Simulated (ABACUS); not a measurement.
SiOs under changes of volume

One of the cells (12.677 Å³/atom); the others are scaled copies at fixed shape and fractional positions:

```
Os Si
1.0
     2.93779    0.00000    0.00000
     0.00000    2.93779    0.00000
     0.00000    0.00000    2.93779
Os Si
1 1
Direct
  0.00000 0.00000 0.00000
  0.50000 0.50000 0.50000
```

The cell comes from a database or a generator and needn't be the stable form of this composition.

| Property | Result |
| --- | --- |
| Program | ABACUS 3.10.1 |
| Functional | PBE |
| Potentials or basis | PseudoDojo NC SR 0.4.1 PBE standard |
| Cutoff | 1361 eV |
| Density cutoff | 5442 eV |
| Basis | TZDP LCAO (the cutoffs set its grid) |
| k mesh | 9 × 9 × 9 |
| Occupations | fermi-dirac, width 0.05 eV |
| Spin | no spin polarisation |

```tsv
volume (Å³/atom)	energy over the lowest point (meV/atom)	pressure (GPa)
11.917	?	?
12.170	48.90	21.2
12.424	21.56	13.5
12.677	5.65	6.7
12.931	0.00	0.7
13.185	3.44	-4.7
13.438	14.71	-9.5
```

Question: What does the run at 11.917 Å³/atom give?

Answer: Energy over the lowest point 88.96 meV/atom; pressure 29.6 GPa.

Worked out: A Birch-Murnaghan fit of order 3 (a polynomial in V^(-2/3)) to the other rows has its minimum at 12.96 Å³/atom with B0 = V·E''(V) = 287 GPa and B' = 5.2. It gives 89.18 meV/atom at 11.917 Å³/atom, against the run's 88.96, and -dE/dV = 29.9 GPa, against 29.6.

Energies are extrapolated to zero smearing.

Caveats: the atomic orbitals were generated for these runs and aren't a published set; the basis of atomic orbitals isn't converged, which shifts pressures, moduli and gaps.

Timing: 7 timed runs behind this (PBE equation of state; inputs of 2 atoms) took 6.5 to 7.8 s of wall time each (median 7.4 s), on 4 MPI ranks of AMD EPYC 7B13 (Zen 3). Launch command: `OMP_NUM_THREADS=1 mpirun -np 4 abacus > log`. The hosts were shared with other jobs, which can slow a run.
